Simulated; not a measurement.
Crystal: CuO.

```xyz
4
Lattice="0.0000 -2.1166 -2.1166 -2.1166 0.0000 -2.1166 2.1166 2.1166 -4.2331" Properties=species:S:1:pos:R:3 pbc="T T T"
Cu    0.0233   -0.0336   -4.1419
Cu    0.0233    2.0829   -6.2584
O    -0.0233    0.0336   -6.4409
O    -0.0233    0.0336   -2.2078
```

The cell comes from a database or a generator and needn't be the stable form of this composition.

Base run:

```yaml
Program: an electronic-structure code
Functional: PBE
Potentials_or_basis: built-in PAW
Cutoff: 250 eV
Density_cutoff: 1000 eV
k_mesh: 10 × 10 × 6
Occupations: fermi-dirac, width 0.05 eV
Spin: no spin polarisation
```

Its results: band gap on the k mesh none (metal or under the smearing width); pressure 3.4 GPa; largest force 1.077 eV/Å.

Problem. The run is repeated on the same cell with these changes: cutoff from 250 eV to 420 eV (not typed: the program's choice for these potentials); k mesh from 10 × 10 × 6 to 8 × 8 × 4. What comes out?

Solution. Band gap on the k mesh none (metal or under the smearing width); pressure 5.6 GPa; largest force 1.236 eV/Å.

Caveats: the run has no spin polarisation; semilocal functionals often make such compounds metallic where correlation or magnetic order opens a gap, which also shifts bond lengths; forces of over 1 eV/Å show positions far from the minimum, so gaps and moduli don't describe the material at rest; the pressure holds a Pulay correction of +199.5 GPa for the finite cutoff (some runs); the cutoff lies under the one recommended for these potentials (some runs).

Time and hardware: of two timed runs behind this (PBE single point; inputs of 4 atoms), the shorter needed 6.2 s of wall time and the longer 12 s, on 2 threads of Arm Neoverse V1. Launch command: `dft run input.yaml --threads 2 --pin off --max-ram 5632MiB --backend cpu --events-out ev --progress --plain --runs-dir out`. The hosts were shared, and the program was a development build.
